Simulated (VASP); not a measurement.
# Zr2HC (P3m1) in VASP: notebook

The runs below take Zr2HC through single point, with PBEsol.

Program: VASP 6.6.1. These are calculated values, not measurements. Logs are shortened: lines on timing, memory, paths and dates and some standing lists are left out, and cuts for length are marked.

## 1. The structure

The structure is trigonal, space group P3m1 (No. 156). Conventional cell: a = 3.342 Å, b = 3.342 Å, c = 5.465 Å, α = 90.00°, β = 90.00°, γ = 120.00°. Zr (site symmetry 3m) is surrounded by 1 H at 2.07 Å and 3 C at 2.30 Å. Zr (site symmetry 3m) is surrounded by 3 H at 2.10 Å and 3 C at 2.33 Å. H (site symmetry 3m) has 4 Zr at 2.07 to 2.10 Å as nearest neighbours. C (site symmetry 3m) is surrounded by 6 Zr at 2.30 to 2.33 Å.

The cell comes from a database or a generator and needn't be the stable form of this composition.

## 2. Single point, PBEsol

File INCAR:

```
SYSTEM = Zr2HC
PREC     = Accurate       ! precision mode
ENCUT    = 520            ! plane-wave cutoff, eV
EDIFF    = 1E-6           ! SCF threshold, eV
ISMEAR   = -1             ! smearing method
SIGMA    = 0.15           ! smearing width, eV
LREAL    = .FALSE.        ! projectors in reciprocal space
LASPH    = .TRUE.         ! aspherical terms in the spheres
NELM     = 100            ! most SCF steps
ALGO     = Fast           ! electronic algorithm
ISIF     = 2              ! what is computed and relaxed
LWAVE    = .FALSE.        ! write WAVECAR
LCHARG   = .TRUE.         ! write CHGCAR
GGA      = PS             ! functional
LELF     = .TRUE.         ! ELF
LVHAR    = .TRUE.       
NBANDS   = 22             ! bands
```

File KPOINTS:

```
Automatic mesh
0
G
  4 4 2
  0 0 0
```

File POSCAR:

```
Zr2HC
1.0
    3.3419114600      0.0000000000      0.0000000000
   -1.6709557300      2.8941802200      0.0000000000
    0.0000000000      0.0000000000      5.4651046400
Zr H C
2 1 1
Direct
    0.0000000000      0.0000000000      0.7657673500
    0.3333333333      0.6666666667      0.2347302200
    0.0000000000      0.0000000000      0.3876799400
    0.6666666667      0.3333333333      0.9958214900
```

Potentials or basis: VASP PAW PBE potentials, release 64 (Zr_sv, H, C).

Command:

```
$ cat potpaw_PBE.64/Zr_sv/POTCAR potpaw_PBE.64/H/POTCAR potpaw_PBE.64/C/POTCAR > POTCAR
$ mpirun -np 1 vasp_std > vasp.out
```

OUTCAR:

```text
SYSTEM = Zr2HC
   PREC = Accurate
   ENCUT = 520
   EDIFF = 1E-6
   ISMEAR = -1
   LREAL = .FALSE.
   LASPH = .TRUE.
   NELM = 100
   ISIF = 2
   GGA = PS

 ion  position               nearest neighbor table
   1  0.000  0.000  0.766-   3 2.07   4 2.30   4 2.30   4 2.30   2 3.21   2 3.21   2 3.21   2 3.49
                             2 3.49   2 3.49
   2  0.333  0.667  0.235-   3 2.10   3 2.10   3 2.10   4 2.33   4 2.33   4 2.33   1 3.21   1 3.21
                             1 3.21   1 3.49   1 3.49   1 3.49
   3  0.000  0.000  0.388-   1 2.07   2 2.10   2 2.10   2 2.10
   4  0.667  0.333  0.996-   1 2.30   1 2.30   1 2.30   2 2.33   2 2.33   2 2.33

  LATTYP: Found a hexagonal cell.
 ALAT       =     3.3419114600
 C/A-ratio  =     1.6353229897

  Lattice vectors:

 A1 = (   3.3419114600,   0.0000000000,   0.0000000000)
 A2 = (  -1.6709557300,   2.8941802200,   0.0000000000)
 A3 = (   0.0000000000,   0.0000000000,   5.4651046400)

Analysis of symmetry for initial positions (statically):
=====================================================================
 Subroutine PRICEL returns:
 Original cell was already a primitive cell.

 Routine SETGRP: Setting up the symmetry group for a
 hexagonal supercell.

 Subroutine GETGRP returns: Found  6 space group operations
 (whereof  6 operations were pure point group operations)
 out of a pool of 24 trial point group operations.

The static configuration has the point symmetry C_3v.

Analysis of symmetry for dynamics (positions and initial velocities):
=====================================================================
 Subroutine PRICEL returns:
 Original cell was already a primitive cell.

 Routine SETGRP: Setting up the symmetry group for a
 hexagonal supercell.

 Subroutine GETGRP returns: Found  6 space group operations
 (whereof  6 operations were pure point group operations)
 out of a pool of 24 trial point group operations.

The dynamic configuration has the point symmetry C_3v.

 Subroutine INISYM returns: Found  6 space group operations
 (whereof  6 operations are pure point group operations),
 and found     1 'primitive' translations

----------------------------------------------------------------------------------------

                                     Primitive cell

  volume of cell :      52.8590

[... 74 lines left out ...]
   NELM   =    100;   NELMIN=  2; NELMDL= -5     # of ELM steps
   EDIFF  = 0.1E-05   stopping-criterion for ELM
   LREAL  =      F    real-space projection
   EDIFFG = 0.1E-04   stopping-criterion for IOM
   NSW    =      0    number of steps for IOM
   IBRION =     -1    ionic relax: 0-MD 1-quasi-New 2-CG
   NFREE  =      0    steps in history (QN), initial steepest desc. (CG)
   ISIF   =      2    stress and relaxation
   ISYM   =      2    0-nonsym 1-usesym 2-fastsym
   POTIM  = 0.5000    time-step for ionic-motion
   TEBEG  =    0.0;   TEEND  =   0.0 temperature during run
   PSTRESS=    0.0 pullay stress
   NELECT =      29.0000    total number of electrons
   NUPDOWN=      -1.0000    fix difference up-down
   EMIN   =  10.00;   EMAX   =-10.00  energy-range for DOS
   EFERMI =   0.00;   METHOD = LEGACY
   ISMEAR =    -1;   SIGMA  =   0.15  broadening in eV -4-tet -1-fermi 0-gaus
   EFERMI_NEDOS =   21; number of points for ismear=-14 and -15
   IALGO  =     68    algorithm
   IMIX   =      4    mixing-type and parameters
     AMIX     =   0.40;   BMIX     =  1.00
     AMIX_MAG =   1.60;   BMIX_MAG =  1.00
  volume/ion in A,a.u.               =      13.21        89.18
  Fermi-wavevector in a.u.,A,eV,Ry     =   1.340195  2.532600 24.437714  1.796121
  Thomas-Fermi vector in A             =   2.468527
   LORBIT       =      0    0 simple, 1 ext, 2 COOP (PROOUT), +10 PAW based schemes
   GGA     = PS    functional components
   LHFCALC =     F    Hartree Fock is set to
   AEXX    =    0.0000 exact exchange contribution
   IVDW    =     0    specifies the selected vdW correction
   LEPSILON=     F    determine dielectric tensor
   LRPA    =     F    only Hartree local field effects (RPA)
 non-spin polarized calculation
 RMM-DIIS sequential band-by-band and
  energy-cutoff  :      520.00
  volume of cell :       52.86
 maximum number of plane-waves:      1448
 NGX is ok and might be reduce to    28
   NGX = 13   NGY = 13   NGZ = 21

 number of electron      29.0000001 magnetization

 Free energy of the ion-electron system (eV)
  ---------------------------------------------------
  ext. energy  EPLUGINS =         0.00000000
  ---------------------------------------------------
  free energy    TOTEN  =       -34.31829343 eV

  energy without entropy =      -34.12645203  energy(sigma->0) =      -34.22237273

 E-fermi :   8.5421     XC(G=0): -11.6020

 val. band max:        8.4929505242   @ k =   0.2500   0.2500   0.5000
 cond. band min:       8.6879430399   @ k =   0.2500  -0.0000   0.0000
 fundamental gap:      0.1949925157
 Fermi energy:         8.5421405924

 k-point     1 :       0.0000    0.0000    0.0000
  band No.  band energies     occupation
      1     -39.7495      2.00000
      2     -39.6268      2.00000
      3     -18.2764      2.00000
      4     -17.5824      2.00000
      5     -17.5824      2.00000
      6     -17.4640      2.00000
[... 189 lines left out ...]
     21      14.7701      0.00000
     22      15.1760      0.00000

------------------------ aborting loop because EDIFF is reached ----------------------------------------

  FORCE on cell =-STRESS in cart. coord.  units (eV):
  Direction    XX          YY          ZZ          XY          YZ          ZX
  --------------------------------------------------------------------------------------
  -------------------------------------------------------------------------------------
  Total       -1.3079075     -1.3079075     -1.1139999      0.0000000      0.0000000      0.0000000
  in kB      -39.6431911    -39.6431911    -33.7657779      0.0000000      0.0000000      0.0000000
  external PRESSURE =     -37.6840534 kB  Pullay stress =       0.0000000 kB

 VOLUME and BASIS-vectors are now :
 -----------------------------------------------------------------------------
  energy-cutoff  :      520.00
  volume of cell :       52.86
      direct lattice vectors                 reciprocal lattice vectors
     3.341911460  0.000000000  0.000000000     0.299229950  0.172760492  0.000000000
    -1.670955730  2.894180220  0.000000000     0.000000000  0.345520985  0.000000000
     0.000000000  0.000000000  5.465104640     0.000000000  0.000000000  0.182979113

 POSITION                                       TOTAL-FORCE (eV/Angst)
 -----------------------------------------------------------------------------------
      0.00000      0.00000      4.18500        -0.000000     -0.000000      0.068188
     -0.00000      1.92945      1.28283         0.000000      0.000000     -0.108908
      0.00000      0.00000      2.11871        -0.000000     -0.000000     -0.017335
      1.67096      0.96473      5.44227        -0.000000     -0.000000      0.058055
 -----------------------------------------------------------------------------------
    total drift:                                0.000000     -0.000000      0.000263

  FREE ENERGIE OF THE ION-ELECTRON SYSTEM (eV)
  ---------------------------------------------------
  free  energy   TOTEN  =       -34.3182934313 eV

  energy  without entropy=      -34.1264520260  energy(sigma->0) =      -34.22237273
```

OSZICAR:

```text
N       E                     dE             d eps       ncg     rms          rms(c)
DAV:   1     0.232794150670E+03    0.23279E+03   -0.15249E+04   352   0.128E+03
DAV:   2    -0.196748970171E+02   -0.25247E+03   -0.24286E+03   400   0.370E+02
DAV:   3    -0.387427950000E+02   -0.19068E+02   -0.18937E+02   656   0.769E+01
[... 14 lines left out ...]
RMM:  18    -0.343182842077E+02   -0.87391E-05   -0.76570E-05   543   0.356E-02    0.208E-02
RMM:  19    -0.343182885155E+02   -0.43078E-05   -0.41449E-05   511   0.289E-02    0.794E-03
RMM:  20    -0.343182911373E+02   -0.26218E-05   -0.23443E-05   451   0.190E-02    0.831E-03
RMM:  21    -0.343182924338E+02   -0.12964E-05   -0.12353E-05   403   0.147E-02    0.854E-03
RMM:  22    -0.343182934313E+02   -0.99756E-06   -0.93511E-06   400   0.121E-02
   1 F= -.34318293E+02 E0= -.34222373E+02  d E =-.191841E+00
```

Run time: 17 s. Hardware: 1 thread of Intel Xeon 6975P-C (Granite Rapids), shared host; peak memory 0.17 GiB.

Results:

```
Free energy            : -34.3183 eV
Pressure               : -3.8 GPa
Largest force          : 0.109 eV/Å
Band gap on the k mesh : none (metal or under the smearing width)
```

Forces on the atoms (eV/Å):
```
Zr   0.000  0.000  0.068
Zr   0.000  0.000 -0.109
H    0.000  0.000 -0.017
C    0.000  0.000  0.058
```

Stress tensor (GPa, compression positive):
```
-3.96  0.00  0.00
 0.00 -3.96  0.00
 0.00  0.00 -3.38
```

Levels at points of the mesh, in eV from the Fermi level:
| k point | band 11 | band 12 | band 13 | band 14 | band 15 | band 16 | band 17 | band 18 | band 19 | band 20 |
| --- | --- | --- | --- | --- | --- | --- | --- | --- | --- | --- |
| (0.00, 0.00, 0.00) | -3.64 | -2.31 | -2.31 | 0.90 | 1.35 | 1.35 | 2.06 | 2.06 | 2.46 | 3.25 |
| (0.50, 0.00, 0.00) | -3.41 | -2.41 | -2.39 | -1.83 | -0.09 | 3.56 | 3.69 | 4.49 | 4.71 | 5.11 |
| (0.00, 0.00, 0.50) | -2.91 | -2.44 | -2.44 | -0.49 | 0.89 | 0.89 | 3.21 | 3.21 | 3.67 | 3.89 |
| (0.50, 0.00, 0.50) | -4.33 | -2.43 | -2.14 | -1.11 | -0.16 | 2.43 | 2.44 | 4.35 | 4.37 | 4.64 |

Caveat: the k mesh is coarse (spacing up to 0.57 Å⁻¹), so the values aren't converged; the PAW data sets were made with another functional, which shifts forces and pressure a little.

## 3. Single point, PBEsol

File INCAR:

```
SYSTEM = Zr2HC
ALGO = Normal
EDIFF = 1E-6
ENCUT = 520
GGA = PS
ISIF = 2
ISMEAR = -1
LASPH = .True.
LCHARG = .False.
LREAL = .False.
LWAVE = .False.
NBANDS = 22
NELM = 100
PREC = Accurate
SIGMA = 0.15
```

File KPOINTS:

```
k-points
0
Gamma
  3 3 2
  0 0 0
```

POSCAR is that of step 2.

Potentials or basis: VASP PAW PBE potentials, release 64 (Zr_sv, H, C).

Command:

```
$ cat potpaw_PBE.64/Zr_sv/POTCAR potpaw_PBE.64/H/POTCAR potpaw_PBE.64/C/POTCAR > POTCAR
$ mpirun -np 1 vasp_std > vasp.out
```

Run time: 9.3 s. Hardware: 1 thread of Intel Xeon 6975P-C (Granite Rapids), shared host; peak memory 0.17 GiB.

It converged, with:

```
Free energy            : -34.4744 eV
Pressure               : -4.4 GPa
Largest force          : 0.417 eV/Å
Band gap on the k mesh : none (metal or under the smearing width)
```

Forces on the atoms (eV/Å):
```
Zr   0.000  0.000  0.178
Zr   0.000  0.000 -0.417
H    0.000  0.000  0.087
C    0.000  0.000  0.153
```

Stress tensor (GPa, compression positive):
```
-4.98  0.00  0.00
 0.00 -4.98  0.00
 0.00  0.00 -3.34
```

Levels at points of the mesh, in eV from the Fermi level:
| k point | band 12 | band 13 | band 14 | band 15 | band 16 | band 17 |
| --- | --- | --- | --- | --- | --- | --- |
| (0.00, 0.00, 0.00) | -2.25 | -2.25 | 0.97 | 1.40 | 1.40 | 2.13 |
| (0.00, 0.00, 0.50) | -2.37 | -2.37 | -0.43 | 0.95 | 0.95 | 3.27 |

Caveat: the k mesh is coarse (spacing up to 0.72 Å⁻¹), so the values aren't converged; the PAW data sets were made with another functional, which shifts forces and pressure a little.
